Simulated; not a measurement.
## How the vibrations of Al change with volume

Method: DFT PBE+D3(BJ), scalar-relativistic, plane waves, PAW. Cutoff 420 eV, 20×20×20 k-points (Γ-centred), Fermi-Dirac smearing of 0.15 eV. No spin polarisation. Phonons by linear response, acoustic sum rule imposed.

The cell, relaxed at this level:
```xyz
1
Lattice="0.0000 1.9921 1.9921 1.9921 0.0000 1.9921 1.9921 1.9921 0.0000" Properties=species:S:1:pos:R:3 pbc="T T T"
Al    0.0000    0.0000    0.0000
```

In a metal, frequencies depend on the k mesh and the smearing, soft modes most. Some empty bands missed the eigensolver's threshold.

Cells at 0.98 and 1.02 times the equilibrium volume were relaxed in shape and atoms as far as symmetry leaves them free; γ = −d ln ν / d ln V, modes matched by rank. Linear response on a 2×2×2 q mesh; q in fractions of the reciprocal vectors.

Question: Give the frequencies (cm⁻¹) at the three volumes and the mode Grüneisen parameters.

Answer:
```json
{"q": "0.00 0.00 -0.50", "0.98 V": "158", "V": "151", "1.02 V": "145", "γ": "2.18", "degeneracy": "2"}
{"q": "0.00 0.00 -0.50", "0.98 V": "360", "V": "347", "1.02 V": "334", "γ": "1.84", "degeneracy": "1"}
{"q": "0.00 -0.50 -0.50", "0.98 V": "221", "V": "212", "1.02 V": "202", "γ": "2.27", "degeneracy": "2"}
{"q": "0.00 -0.50 -0.50", "0.98 V": "354", "V": "342", "1.02 V": "330", "γ": "1.74", "degeneracy": "1"}
```

Question: What pressures hold the two strained cells, and what bulk modulus follows?

Answer: 1.82 GPa at 0.98 V and -1.63 GPa at 1.02 V, so B = −dP/d ln V ≈ 86 GPa.

Cost: 6 runs of about 1.5 core-minutes in all, on Arm Neoverse V1 (shared hosts).